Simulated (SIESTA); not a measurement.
Runs of SIESTA 5.4.2 on ZrO2. Symmetry: P2_1/c, No. 14, monoclinic system. The conventional cell has a = 5.149 Å, b = 5.202 Å, c = 5.323 Å, α = 90.00°, β = 99.16°, γ = 90.00°. Around Zr (site symmetry 1) lie 7 O at 2.05 to 2.27 Å. O (site symmetry 1) is surrounded by 3 Zr at 2.05 to 2.16 Å. O (site symmetry 1) is surrounded by 4 Zr at 2.15 to 2.27 Å. 

| task | level | potentials or basis | cell | k mesh | optimiser | force tolerance | energy shift | gap on the mesh (eV) | pressure (GPa) | largest force (eV/Å) |
| --- | --- | --- | --- | --- | --- | --- | --- | --- | --- | --- |
| band structure | PBEGcGxLO | PseudoDojo 0.4 standard (PBE files), DZP (energy shift 0.002 Ry) | as given | 5 × 5 × 5 | - | - | 0.002 Ry | 3.38 | 2.2 | 0.33 |
| band structure | PBE | PseudoDojo 0.4 standard (PBE files), TZP (energy shift 0.01 Ry) | as given | 5 × 5 × 5 | - | - | 0.01 Ry | 3.47 | 5.5 | 0.28 |
| band structure | PBE | PseudoDojo 0.4 standard (PBE files), SZ (energy shift 0.002 Ry) | as given | 5 × 5 × 5 | - | - | 0.002 Ry | 2.92 | 7.3 | (a) |
| band structure | SVWN5 | PseudoDojo 0.4 standard (LDA files), DZP (energy shift 0.002 Ry) | as given | 5 × 5 × 5 | - | - | 0.002 Ry | 3.37 | -2.1 | 0.27 |
| band structure | PBE | PseudoDojo 0.4 stringent (PBE files), DZP (energy shift 0.002 Ry) | as given | 5 × 5 × 5 | - | - | 0.002 Ry | 3.45 | 10.0 | 0.34 |
| relaxation of cell and atoms | xPBE | PseudoDojo 0.4 standard (PBE files), DZP (energy shift 0.002 Ry) | relaxed | 4 × 4 × 4 | Broyden | 0.02 eV/Å | 0.002 Ry | 3.28 | 0.0 | 0.01 |
| band structure | PBE | PseudoDojo 0.4 standard (PBE files), DZP (energy shift 0.01 Ry) | as given | 5 × 5 × 5 | - | - | 0.01 Ry | 3.45 | (b) | 0.44 |
| band structure | RPBE | PseudoDojo 0.4 standard (PBE files), DZP (energy shift 0.002 Ry; radii capped at 9.5 bohr) | as given | 5 × 5 × 5 | - | - | 0.002 Ry | 3.50 | 13.4 | 0.34 |

Alike in all rows: no spin polarisation; smearing fermi-dirac 0.05 eV; grid cutoff 800 Ry.

Q: Fill in the values left out.

A: (a) 0.61; (b) 7.7.

Caveats: the basis of atomic orbitals isn't converged, which shifts pressures, moduli and gaps; semicore shells carry a single zeta, which can move pressures by several GPa and volumes by a few percent (some runs); the potentials were made for another functional, which shifts forces and pressure (some runs); the basis has no polarisation orbitals (some runs).

A k mesh can miss the band edges, and the runs leave out spin-orbit coupling on Zr.

The xPBE cell relaxation behind this (12 atoms in its input) took 28 min (wall time) on one thread of Arm Neoverse V1. The command was `siesta < ZrO2.fdf > ZrO2.out 2>&1`. The host was shared with other jobs.
